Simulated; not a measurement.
# Work and stress of cleavage in Al$_{2}$O$_{3}$

Method: DFT r2SCAN, scalar-relativistic, plane waves, PAW. Settings: plane waves to 500 eV, k-mesh 7×5×3 (Γ-centred), Gaussian smearing 0.05 eV. No spin polarisation. Energies are free energies at this smearing, counted from the undisturbed cell; pressure is positive in compression.

Reference structure (relaxed at this level; this form isn't the usual structure):

```xyz
10
Lattice="0.0000 0.0000 -2.9954 -4.6290 0.0000 0.0000 0.0000 9.6088 0.0000" Properties=species:S:1:pos:R:3 pbc="T T T"
Al   -2.7081    8.7959   -1.4977
Al   -1.9208    2.4387   -1.4977
Al   -0.3937    7.2431    0.0000
Al   -4.2353    3.9915    0.0000
O    -1.2376    7.7562   -1.4977
O     0.0000    5.6173    0.0000
O    -1.0769    2.9518    0.0000
O    -3.5520    8.2828    0.0000
O    -3.3914    3.4784   -1.4977
O    -2.3145    0.8129   -1.4977
```

The cut lies on the cell's a–b face, a (0 1 0) plane (indices in the standard cell, whose axes needn't be the Cartesian ones shown) of area 13.87 Å², between layers 1.63 Å apart. Vector c is lengthened by d along the normal with the atoms' Cartesian places fixed: one unrelaxed cut a cell. The traction is positive where the two halves pull on each other.

| d (Å) | energy (J/m²) | traction (GPa) |
| --- | --- | --- |
| -0.30 | 2.63 | -226.8 |
| -0.15 | 0.50 | -75.1 |
| 0.00 | 0.00 | 0.0 |
| 0.25 | 0.73 | 48.4 |
| 0.50 | 2.11 | 58.1 |
| 0.75 | 3.53 | 54.6 |
| 1.00 | 4.79 | 44.3 |
| 1.50 | 6.34 | 20.2 |
| 2.00 | 7.00 | 8.0 |
| 3.00 | 7.42 | 2.1 |
| 4.50 | 7.60 | 0.7 |
| 6.00 | 7.69 | 0.4 |

Question: What are the work of separation and the cleavage stress, and do they fit the universal binding curve?

Answer: The energy levels off near W ≈ 7.69 J/m² (the traction is down to 0.4 GPa), the energy of the two unrelaxed faces, 3.84 J/m² each on average. The largest sampled traction is 58.1 GPa at d = 0.50 Å, and a parabola through it and its two neighbours peaks at σ_max ≈ 58.5 GPa, d ≈ 0.56 Å. The curve E = W[1 − (1 + d/ℓ)exp(−d/ℓ)] peaks in traction at d = ℓ with σ_max = W/(eℓ); with 1 J/m² per Å = 10 GPa this W and σ_max give ℓ = 0.48 Å. A parabola through that curve at the same three d peaks at 0.53 Å, against 0.56 Å here, a fair fit. The cut parts unlike faces (Al and O); in an ionic crystal that makes them polar, and the energy then depends on the thickness of the slab. Real crystals break at far lower stress, because cracks concentrate it, and on the plane of lowest W, which needn't be this one.

The cut is rigid; relaxing the faces lowers these energies and usually the stresses.

The gap closes along the scan, which can put kinks into the curve.

Cost: 12 runs of about 9.1 core-minutes in all, on Arm Neoverse V2 (shared hosts).